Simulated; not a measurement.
LaNiC2:

```
CELL_PARAMETERS angstrom
3.99680 0.00000 0.00000
0.00000 2.26940 3.05973
0.00000 -2.26940 3.05973
ATOMIC_POSITIONS crystal
La 0.00000 0.00054 0.00054
Ni 0.50000 0.61158 0.61158
C 0.50000 0.15180 0.45108
C 0.50000 0.45108 0.15180
```

The cell is a database's computed one.

Base run:

```yaml
Program: an electronic-structure code
Functional: PBEsol
Potentials_or_basis: built-in PAW
Cutoff: "420 eV (not typed: the program's choice for these potentials)"
k_mesh: 7 × 7 × 7
Occupations: fermi-dirac, width 0.05 eV
Spin: collinear spin, ferromagnetic start
Starting_moments: "[0.0, 1.0, 0.0, 0.0] μB"
```

Its results: band gap on the k mesh none (metal or under the smearing width); pressure -3.7 GPa; net moment 0.00 μB per cell; largest force 0.235 eV/Å.

Q: The run is repeated on the same cell with these changes: functional from PBEsol to PBE; hubbard terms from none to La f U = 8 eV, Ni d U = 1 eV; hubbard projectors from none to ortho-atomic (the default). What comes out?

A: Band gap on the k mesh none (metal or under the smearing width); pressure 4.1 GPa; net moment 0.00 μB per cell; largest force 0.068 eV/Å.

Several settings changed at once, so the effect can't be laid on one alone.

Caveats: the starting moments weren't kept; the PAW data sets come from PBE, with cores solved anew for the run's functional, which leaves a small shift of forces and pressure (some runs); the magnetic or orbital state may not be the lowest (some runs); spin-orbit coupling is left out, which moves the levels of the heavy elements (some runs); the U is typed as a test and isn't derived for this compound (some runs).

Of two timed runs behind this (inputs of 4 atoms), the shorter needed 30 s of wall time and the longer 36 s, on 2 threads of Arm Neoverse V2. Among them: PBE+U band structure, 36 s. Launch command: `dft run input.yaml --threads 2 --pin off --max-ram 5120MiB --backend cpu --events-out ev --progress --plain --runs-dir out`. The hosts were shared, and the program was a development build.
